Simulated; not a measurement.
Runs of the program on BaH2. It takes space group P6_3/mmc (No. 194, hexagonal). The conventional cell has a = 4.462 Å, b = 4.462 Å, c = 6.055 Å, α = 90.00°, β = 90.00°, γ = 120.00°. Ba (site symmetry -6m2) is surrounded by 3 H at 2.58 Å. H (site symmetry -3m) has 6 Ba at 2.99 Å and 8 H at 2.99 to 3.03 Å as nearest neighbours. H (site symmetry -6m2) has 3 Ba at 2.58 Å as nearest neighbours. The cell comes from a database or a generator and needn't be the stable form of this composition.

```csv
task,level,cell,smearing,gap on the mesh (eV),pressure (GPa),relaxed volume (Å³/atom)
relaxation of cell and atoms,revPBE+D3(BJ),relaxed,fermi-dirac 0.05 eV,(b),0.0,(a)
relaxation of cell and atoms,revPBE+D4,relaxed,fermi-dirac 0.05 eV,2.18,0.0,16.28
relaxation of cell and atoms,BLYP+D3(BJ),relaxed,fermi-dirac 0.05 eV,2.32,0.0,(c)
relaxation of cell and atoms,BLYP+D4,relaxed,fermi-dirac 0.05 eV,2.27,0.0,16.77
single point,PBE,as given,gaussian 0.015 eV,1.99,-0.5,-
```

Alike in all rows: potentials or basis built-in PAW; no spin polarisation; k mesh 7 × 7 × 5; cutoff (eV) 420.

Estimate the missing entries.

(a) 16.47; (b) 2.19; (c) 16.54.

Caveats: odd divisions of the mesh miss points on the zone boundary, where band edges often lie, so the gap on the mesh can be too wide; spin-orbit coupling is left out, which moves the levels of the heavy elements; the plane-wave basis is chosen anew once the cell has moved, so the energies of steps on either side of that aren't comparable (some runs); the PAW data sets come from PBE, with cores solved anew for the run's functional, which leaves a small shift of forces and pressure (some runs).

A k mesh can miss the band edges, and the runs leave out spin-orbit coupling on Ba.

Wall-clock times with 6 atoms in the input: PBE single point, 1.7 s; revPBE+D3(BJ) cell relaxation, 8 s; BLYP+D4 cell relaxation, 8.5 s; BLYP+D3(BJ) cell relaxation, 9.3 s; revPBE+D4 cell relaxation, 10 s. They ran on 2 threads of Arm Neoverse V1. Launch command: `dft run input.yaml --threads 2 --pin off --max-ram 5632MiB --backend cpu --events-out ev --progress --plain --runs-dir out`. Each time covers all that its run computed. The hosts were shared, so the times are rough. The program was a development build.
